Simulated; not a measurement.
Notes on CdHClO

```xyz
8
Lattice="1.8127 3.1396 0.0000 -1.8127 3.1396 0.0000 0.0000 0.0000 10.1728" Properties=species:S:1:pos:R:3 pbc="T T T"
Cd   -0.0002    2.0932    0.0000
Cd   -0.0002    4.1861    5.0864
Cl   -0.0002    2.0932    3.4282
Cl   -0.0002    4.1861    8.5146
O     0.0000    0.0000    1.0173
O     0.0000    0.0000    6.1037
H     0.0000    0.0000    0.0000
H     0.0000    0.0000    5.0864
```

Single point with PBE, no spin polarisation. Cutoff 420 eV, PAW datasets, 8×8×3 Γ-centred k mesh, fermi-dirac filling (width 0.1 eV).

(1) What do density and ELF say about some of the short contacts?

(2) Which orbitals make up the band edges?

(3) Give the Bader charges.

(4) Where is the largest force?

(5) Is there a gap, and of what kind?

Origin: a database entry at a rescaled volume. Caveats: forces this large suggest misplaced atoms in the database entry; atoms or cell far from equilibrium.

Results:

(1) O–H at 1.02 Å: least valence density 2.15 e/Å³ and ELF 0.94 there, a shared, covalent-like contact. Cd–H at 2.09 Å: least valence density 0.29 e/Å³ and ELF 0.14 there. Cd–O at 2.33 Å: least valence density 0.38 e/Å³ and ELF 0.14 there. Both are smooth PAW fields, read partly inside the augmentation spheres.

(2) Within 0.7 eV of the edges, the states project mainly on Cl p (47 %) and O p (45 %) below the gap and on Cd s (56 %) and Cl p (16 %) above it.

(3) Bader charges in e: Cd +1.16, H +0.42, Cl -0.54, O -1.04. In the mean Cd gives up most and O takes most.

(4) The largest is on O5 (and as large on other atoms): 2.12 eV/Å, components (0.00, 0.00, -2.12). It makes 0° with the line to a nearest neighbour, H7 at 1.02 Å, pointing towards it.

(5) The gap is 2.37 eV, direct at the points sampled. A semilocal functional usually gives too small a gap.

The run behind this (8 atoms in its input) needed 89 s (wall time) on one thread (processor not recorded). The program was a development build.
